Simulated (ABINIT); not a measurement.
A calculation with ABINIT 10.8.3 (patched build) of ScCu2 (ASE script, structure from a POSCAR):

The input run.py:

```python
import json, os
import numpy as np
from ase.units import GPa
from ase.calculators.abinit import Abinit, AbinitProfile
from ase.io import read

atoms = read('POSCAR')

profile = AbinitProfile(command='abinit', pp_paths=[os.path.abspath('pseudos')])
params = dict(
    pps='pawxml', xc='PBE',
    ecut=707.496,
    pawecutdg=1306.1465,
    kptopt=1,
    ngkpt=[11, 11, 11],
    nshiftk=1,
    shiftk=[0.0, 0.0, 0.0],
    ixc=11,
    nband=30,
    occopt=3,
    tsmear=0.05,
    nstep=100,
    tolvrs=1e-09,
    prtwf=0,
    prtden=0,
)

atoms.calc = Abinit(profile=profile, directory='run', **params)
energy = atoms.get_potential_energy()
forces = atoms.get_forces()
stress = atoms.get_stress()
print(f'energy {energy:.6f} eV')
print('forces (eV/A)')
print(np.round(forces, 5))
print('stress (GPa, Voigt, tension positive)', np.round(stress / GPa, 4))
json.dump(dict(energy=energy, forces=forces.tolist(), stress=stress.tolist(), cell=atoms.cell.tolist(), frac=atoms.get_scaled_positions(wrap=False).tolist()), open('results.json', 'w'))
```

Contents of POSCAR:

```
ScCu2
1.0
   -1.6379322465      1.6379322465      4.1629146676
    1.6379322465     -1.6379322465      4.1629146676
    1.6379322465      1.6379322465     -4.1629146676
Cu Sc
2 1
Direct
    0.3261554400      0.3261554400      0.0000000000
    0.6738445600      0.6738445600      0.0000000000
    0.0000000000      0.0000000000      0.0000000000
```

Potentials or basis: JTH PAW PBE v2.0.

Command:

```console
$ python run.py
```

The cell comes from a database or a generator and needn't be the stable form of this composition.

Task: Write the same calculation in another form: native input, structure from a POSCAR.

Result: As run:

run.abi

```
# Pseudopotentials
pp_dirpath "./"
pseudos "Cu.GGA_PBE-JTH.xml, Sc.GGA_PBE-JTH.xml"

# Structure
structure "poscar:POSCAR"
natom 3

# Plane-wave basis
ecut 26.0
pawecutdg 48.0

# k points
kptopt 1
ngkpt 11 11 11
nshiftk 1
shiftk 0.0 0.0 0.0

# Exchange and correlation
ixc 11

# Bands and occupations
nband 30
occopt 3
tsmear 0.05 eV

# SCF cycle
nstep 100
tolvrs 1.0e-9

# Output
iomode 3
prtwf 0
prtden 0
prteig 0
prtebands 0
```

Contents of POSCAR:

```
ScCu2
1.0
   -1.6379322465      1.6379322465      4.1629146676
    1.6379322465     -1.6379322465      4.1629146676
    1.6379322465      1.6379322465     -4.1629146676
Cu Sc
2 1
Direct
    0.3261554400      0.3261554400      0.0000000000  Cu
    0.6738445600      0.6738445600      0.0000000000  Cu
    0.0000000000      0.0000000000      0.0000000000  Sc
```

Potentials or basis: JTH PAW PBE v2.0.

Run with:

```console
$ abinit run.abi > log 2>&1
```

Both were run:

|  | ASE script, structure from a POSCAR | native input, structure from a POSCAR |
| --- | --- | --- |
| Pressure | 2.5 GPa | 2.5 GPa |
| Largest force | 0.018 eV/Å | 0.018 eV/Å |
| Band gap on the k mesh | none (metal or under the smearing width) | none (metal or under the smearing width) |
| Valence electrons inside the program's atomic spheres | Cu 17.35; Sc 9.22 | Cu 17.35; Sc 9.22 |

Keys that steer only the numerical path or the files written may differ.

Two timed runs behind this (PBE single point; inputs of 3 atoms) took 12 min of wall time each, on one thread of Arm Neoverse V1. The hosts were shared, so the times are rough.
